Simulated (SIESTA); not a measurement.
The system is Cu3N.

```
CELL_PARAMETERS angstrom
3.80700 0.00000 0.00000
0.00000 3.80700 0.00000
0.00000 0.00000 3.80700
ATOMIC_POSITIONS crystal
Cu 0.00000 0.00000 0.50000
Cu 0.00000 0.50000 0.00000
Cu 0.50000 0.00000 0.00000
N 0.00000 0.00000 0.00000
```

Base run:

```yaml
Program: SIESTA 5.4.2
Functional: PBE
Potentials_or_basis: PseudoDojo 0.4 standard (PBE files)
Basis: DZP (energy shift 0.003 Ry; two zetas on semicore shells)
Grid_cutoff: 800 Ry
Energy_shift: 0.003 Ry
k_mesh: 7 × 7 × 7
Occupations: fermi-dirac, width 0.05 eV
Spin: no spin polarisation
```

Its results: pressure 3.2 GPa.

**Question.** The run is repeated on the same cell with these changes: functional from PBE to LDA; potentials or basis from PseudoDojo 0.4 standard (PBE files) to PseudoDojo 0.4 standard (LDA files). What comes out?

**Answer.** Pressure -7.2 GPa.

Caveats: short orbitals over semicore shells can move pressures by several GPa; the basis of atomic orbitals isn't converged, which shifts pressures, moduli and gaps; the basis holds too few empty states to meet the f-sum rule, so the spectrum is short of weight at high energy (some runs).

Of two timed runs behind this (inputs of 4 atoms), the shorter took 59 s of wall time and the longer 75 s, on one thread of Arm Neoverse V2. Among them: LDA band structure, 59 s. Launch command: `siesta < Cu3N.fdf > Cu3N.out 2>&1`. The hosts were shared with other jobs.
